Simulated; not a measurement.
How long does this run take?

```yaml
crystal:
  lattice:
    - [12.70736027, 0.0, 0.0]
    - [0.0, 7.43282373, 0.0]
    - [0.0, 0.0, 5.92784317]
  atoms:
    - { symbol: Mg, position: [0.0, 0.5, 0.0] }
    - { symbol: Mg, position: [0.5, 0.0, 0.5] }
    - { symbol: Mg, position: [0.0, 0.0, 0.0] }
    - { symbol: Mg, position: [0.5, 0.5, 0.5] }
    - { symbol: Mg, position: [0.76846601, 0.75, 0.49216993] }
    - { symbol: Mg, position: [0.26846601, 0.75, 0.00783007] }
    - { symbol: Mg, position: [0.23153399, 0.25, 0.50783007] }
    - { symbol: Mg, position: [0.73153399, 0.25, 0.99216993] }
    - { symbol: Si, position: [0.5893824, 0.75, 0.90605999] }
    - { symbol: Si, position: [0.0893824, 0.75, 0.59394001] }
    - { symbol: Si, position: [0.4106176, 0.25, 0.09394001] }
    - { symbol: Si, position: [0.9106176, 0.25, 0.40605999] }
    - { symbol: S, position: [0.59228946, 0.75, 0.26077574] }
    - { symbol: S, position: [0.09228946, 0.75, 0.23922426] }
    - { symbol: S, position: [0.40771054, 0.25, 0.73922426] }
    - { symbol: S, position: [0.90771054, 0.25, 0.76077574] }
    - { symbol: S, position: [0.43488111, 0.75, 0.76163768] }
    - { symbol: S, position: [0.93488111, 0.75, 0.73836232] }
    - { symbol: S, position: [0.56511889, 0.25, 0.23836232] }
    - { symbol: S, position: [0.06511889, 0.25, 0.26163768] }
    - { symbol: S, position: [0.6660724, 0.52444135, 0.75370982] }
    - { symbol: S, position: [0.1660724, 0.97555865, 0.74629018] }
    - { symbol: S, position: [0.3339276, 0.02444135, 0.24629018] }
    - { symbol: S, position: [0.8339276, 0.47555865, 0.25370982] }
    - { symbol: S, position: [0.3339276, 0.47555865, 0.24629018] }
    - { symbol: S, position: [0.8339276, 0.02444135, 0.25370982] }
    - { symbol: S, position: [0.6660724, 0.97555865, 0.75370982] }
    - { symbol: S, position: [0.1660724, 0.52444135, 0.74629018] }
kpoints:
  mp_grid: { grid: [3, 4, 5] }
scf:
  occupations: { method: fermi_dirac, width: 0.02 }
hamiltonian:
  xc: r2scan
  pseudopotentials: { kind: paw }
output:
  forces: true
  stress: true
  populations: true
  efg:
    quadrupole_moments_barn: { Mg: 0.1994, S: -0.0694 }
    contact_densities: true
  write_density: true
  write_potential: true
  elf: true
  volumetric_format: npy
```

```sh
dft run input.yaml --threads 1 --pin off --max-ram 2560MiB --backend cpu --events-out ev --progress --plain --runs-dir out
```

It runs on 1 thread of Intel Xeon Platinum 8259CL CPU @ 2.50GHz (Skylake/Cascade Lake) (x86_64; 4 cores open to the job, memory cap 2.5 GiB, no GPU), a shared host with a load of 0.7 a core.

**Question.** Estimate the wall time and the peak memory.

**Answer.** About 4.2 min of wall time (4.2 min of CPU time) and 2.3 GiB. The run holds 192 valence electrons in 124 bands, about 14237 plane waves a k-point and 18 irreducible k-points, and took 7 SCF iterations. Times on a shared host vary by tens of per cent.
